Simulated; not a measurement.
## CsGeBr$_{3}$: how the free axis answers a strain

CsGeBr$_{3}$, Pm-3m, a = 5.608 Å. The structure is a Materials Project entry; whether it is the stable form wasn't checked. The program: PBE, PAW, 420 eV, Γ-centred 6×6×6 mesh on 5 atoms, Gaussian smearing 0.02 eV; no spin polarisation. Series: biaxial strain in the a-b plane, c and atoms relaxed; x is the strain in per cent. y is the change of c in per cent of 5.608 Å.

```
x (%) y (%)
 -3.0   1.47
 -2.0      ?
 -1.0   0.50
  0.0   0.00
  1.0  -0.38
  2.0  -0.80
  3.0  -1.19
```

Q: Fit y = c1 x + c2 x² to the other rows, say what c1 measures, and predict the missing y.

A: Least squares on the rows shown. y = −0.4413 x + 0.01650 x². With no stress along c, c1 = −2C12/C11 = -0.441. At x = -2.0 the fit asked for gives 0.95 %. The run gave 0.98 %, so the fit is 0.03 % too low, within twice the rms miss on the fitted rows (0.03 %).

Symmetry holds off the tilts and polar distortions that many cubic perovskites undergo.

Timing: 14 of the runs behind this (inputs of 5 atoms) took 6.7 to 59 s of wall time each (median 31 s), on one thread of Arm Neoverse V2. The hosts were shared, so the times are rough. The program was a development build.
